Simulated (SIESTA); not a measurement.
TiSi:

```
CELL_PARAMETERS angstrom
3.79895 0.00000 0.00000
0.00000 1.80670 2.13948
0.00000 -1.80670 2.13948
ATOMIC_POSITIONS crystal
Ti 0.00000 0.04484 0.04484
Si 0.50000 0.55666 0.55666
```

The cell comes from a database or a generator and needn't be the stable form of this composition.

* Program: SIESTA 5.4.2
* Task: single point
* Functional: PBEsol
* Potentials or basis: PseudoDojo 0.4 standard (PBEsol files)
* Basis: DZP (energy shift 0.003 Ry; two zetas on semicore shells)
* Grid cutoff: 800 Ry
* Energy shift: 0.003 Ry
* k mesh: 7 × 10 × 10
* Occupations: fermi-dirac, width 0.05 eV
* Spin: no spin polarisation

On this cell: pressure -3.9 GPa; largest force 0.048 eV/Å; band gap on the k mesh none (metal or under the smearing width).

The same run follows on a disturbed copy (atoms moved at random, drawn with an rms of 0.05 Å):

```xyz
2
Lattice="3.7989 0.0000 0.0000 0.0000 1.8067 2.1395 0.0000 -1.8067 2.1395" Properties=species:S:1:pos:R:3 pbc="T T T"
Ti    0.0070   -0.0256    0.2241
Si    1.9107   -0.0177    2.3994
```

Q: What does the disturbed cell give?

A: The energy (extrapolated to zero smearing) moves by -0.2 meV/atom; pressure -3.9 GPa; largest force 0.072 eV/Å; band gap on the k mesh none (metal or under the smearing width).

Forces on the atoms (eV/Å):
```
Ti   0.037  0.052  0.033
Si  -0.037 -0.051 -0.033
```

Stress tensor (GPa, compression positive):
```
-2.89  0.00  0.01
 0.00 -3.81  0.00
 0.01  0.00 -5.11
```

Caveats: the basis of atomic orbitals isn't converged, which shifts pressures, moduli and gaps.

Of two timed runs behind this (PBEsol single point; inputs of 2 atoms), the shorter needed 84 s of wall time and the longer 88 s, on one thread of Arm Neoverse V2. Launch command of the longer: `siesta < TiSi.fdf > TiSi.out 2>&1`. The hosts were shared with other jobs, which can slow a run.
